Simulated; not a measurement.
A run of the program is set up as follows.

Contents of input.yaml:

```yaml
crystal:
  lattice:
    - [4.1521, 0.0, 0.0]
    - [-2.07605, 3.5958240791, 0.0]
    - [0.0, 0.0, 5.6719]
  atoms:
    - { symbol: Te, position: [0.6666666667, 0.3333333333, 0.75] }
    - { symbol: Te, position: [0.3333333333, 0.6666666667, 0.25] }
    - { symbol: Pd, position: [0.0, 0.0, 0.5] }
    - { symbol: Pd, position: [0.0, 0.0, 0.0] }
hamiltonian:
  xc: pbe
  pseudopotentials: { kind: paw }
kpoints:
  mp_grid: { grid: [7, 7, 5] }
  band_path:
    path:
      - [[0.0, 0.0, 0.0], [0.5, 0.0, 0.0], [0.3333333333, 0.3333333333, 0.0], [0.0, 0.0, 0.0], [0.0, 0.0, 0.5], [0.5, 0.0, 0.5], [0.3333333333, 0.3333333333, 0.5], [0.0, 0.0, 0.5]]
      - [[0.5, 0.0, 0.5], [0.5, 0.0, 0.0]]
      - [[0.3333333333, 0.3333333333, 0.0], [0.3333333333, 0.3333333333, 0.5]]
    npoints: 14
scf:
  occupations: { method: fermi_dirac, width: 0.05 }
  n_extra_bands: 10
output:
  forces: true
  stress: true
  eigenvalues: true
  fatbands: false
```

Potentials or basis: built-in PAW.

The run is started by

```console
$ dft run input.yaml --threads 2 --pin off --max-ram 5632MiB --backend cpu --events-out ev --progress --plain --runs-dir out
```

**Question.** Estimate the band gap on the k mesh.

**Answer.** None (metal or under the smearing width).

**Question.** What does it give for the pressure?

**Answer.** 4.7 GPa.

Levels at the corners of the path, in eV from the Fermi level:
```tsv
point	band 32	band 33	band 34	band 35	band 36	band 37
Γ	-1.14	-0.34	0.44	1.73	1.73	2.33
M	-2.23	-2.22	-1.61	0.80	2.19	3.90
K	-2.24	-1.18	-1.18	-0.51	-0.51	2.96
Γ	-1.14	-0.34	0.44	1.73	1.73	2.33
A	-1.89	0.80	0.80	0.80	0.80	4.46
L	-2.68	-0.49	-0.49	0.41	0.41	3.36
H	-2.37	-2.02	-2.02	2.04	2.04	5.29
A	-1.89	0.80	0.80	0.80	0.80	4.46
L	-2.68	-0.49	-0.49	0.41	0.41	3.36
M	-2.23	-2.22	-1.61	0.80	2.19	3.90
K	-2.24	-1.18	-1.18	-0.51	-0.51	2.96
H	-2.37	-2.02	-2.02	2.04	2.04	5.29
```

Caveat: spin-orbit coupling is left out, which moves the levels of the heavy elements.

The PBE band structure behind this (4 atoms in its input) took 2.6 s (wall time) on 2 threads of AMD EPYC 9R45 (Zen 5), with a peak memory of 0.54 GiB. The host was shared, so the time is rough. The program was a development build.
